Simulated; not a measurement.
# Polymorphs of Ta₂Ni

These are results of DFT PBE, scalar-relativistic, plane waves, PAW, not measurements. All cells share a 420 eV cutoff and Γ-centred k meshes spaced at most about 0.3 Å⁻¹ (about 0.25 or finer for metals, 2π included). No spin polarisation.

Energies over the elements count from the elements' standard structures at the same level, with no fitted energy shifts.

Temperature and zero-point effects are left out. Larger cells and other orderings weren't all tried, so the list isn't exhaustive. These runs have no spin–orbit coupling, which can matter for Ta. A magnetic state wasn't ruled out in cells without spin, among them I4/mcm, P6/mmm, Fd-3m at 17.6 Å³/atom, Fd-3m at 47.9 Å³/atom.

Invented guesses and database cells were relaxed alike, and ends that match in structure were merged. ΔE counts from the first row. Coordination counts all near atoms (those within 1.25 times the shortest distance at each site; a plus sign parts nearer from farther groups). The ends were matched against large subsets of the Crystallography Open Database and the Materials Project, so a missing match doesn't prove that a structure is unreported.

```
 #                    reached from                type and space group  atoms  Å³/atom     coordination  ΔE (meV/atom)  gap on mesh (eV)  in databases
 1      a cell as deposited in COD                    I4/mcm (No. 140)      6     15.7     Ta 11, Ni 10              0              0.00           COD
 2              Ga2Pt type (Fm-3m)           fluorite, Fm-3m (No. 225)      3     17.6     Ta 4+6, Ni 8            566              0.00      no match
 3                     random cell                    P4/mmm (No. 123)      3     16.7      Ta 9, Ni 12            592              0.00      no match
 4                     random cell                       Pmmn (No. 59)      6     17.0     Ta 9, Ni 8+4            621              0.00      no match
 5             Hg2Pt type (P4/mmm)                    P4/mmm (No. 123)      3     17.6   Ta 4+6, Ni 8+2            648              0.00      no match
 6                     random cell                       Cmmm (No. 65)      3     16.5   Ta 7+4, Ni 6+8            694              0.00      no match
 7              AlB2 type (P6/mmm)                    P6/mmm (No. 191)      3     16.3  Ta 5+6, Ni 2+12            738              0.00      no match
 8  cubic Laves (C15) type (Fd-3m)  cubic Laves (C15), Fd-3m (No. 227)      6     17.6    Ta 6+6, Ni 16            894              0.00      no match
 9                     random cell            cuprite, Pn-3m (No. 224)      6     22.4       Ta 2, Ni 4           2186              0.00      no match
10  beta-cristobalite type (Fd-3m)  beta-cristobalite, Fd-3m (No. 227)      6     47.9       Ta 2, Ni 4           3635              0.00      no match
```

The lowest: Space group I4/mcm (No. 140), tetragonal, a = 6.231 Å, c = 4.866 Å. Around Ta lie 4 Ni at 2.64 Å, 3 Ta at 2.80–2.92 Å, 4 Ta at 3.14 Å and 4 Ta at 3.32 Å; Ni has 2 Ni at 2.43 Å and 8 Ta at 2.64 Å. Its energy over the elements is −0.25 eV/atom. It is a structure that the Crystallography Open Database (COD) lists.

```cif
data_structure
_symmetry_space_group_name_H-M 'I4/mcm'
_symmetry_Int_Tables_number 140
_cell_length_a 6.2307
_cell_length_b 6.2307
_cell_length_c 4.8661
_cell_angle_alpha 90.000
_cell_angle_beta 90.000
_cell_angle_gamma 90.000
_cell_volume 188.91
loop_
_atom_site_label
_atom_site_type_symbol
_atom_site_symmetry_multiplicity
_atom_site_Wyckoff_symbol
_atom_site_fract_x
_atom_site_fract_y
_atom_site_fract_z
_atom_site_occupancy
Ta1 Ta 8 h 0.15874 0.65874 0.50000 1
Ni1 Ni 4 a 0.00000 0.00000 0.75000 1
```

The second: Space group Fm-3m (No. 225), cubic, a = 5.952 Å. Ta is surrounded by 4 Ni at 2.58 Å and 6 Ta at 2.98 Å; around Ni lie 8 Ta at 2.58 Å. Counting all near atoms, the first has Ta 11, Ni 10 and the second has Ta 4+6, Ni 8. Shaken at random and relaxed again, row 1 came back. Cells without such a test can be saddle points.

```
Ta Ni
1.0
     0.00000    2.97605    2.97605
     2.97605    0.00000    2.97605
     2.97605    2.97605    0.00000
Ta Ni
2 1
Direct
  0.75000 0.75000 0.75000
  0.25000 0.25000 0.25000
  0.00000 0.00000 0.00000
```

Some types were kept out of the candidates beforehand, so the set may lack a known form.
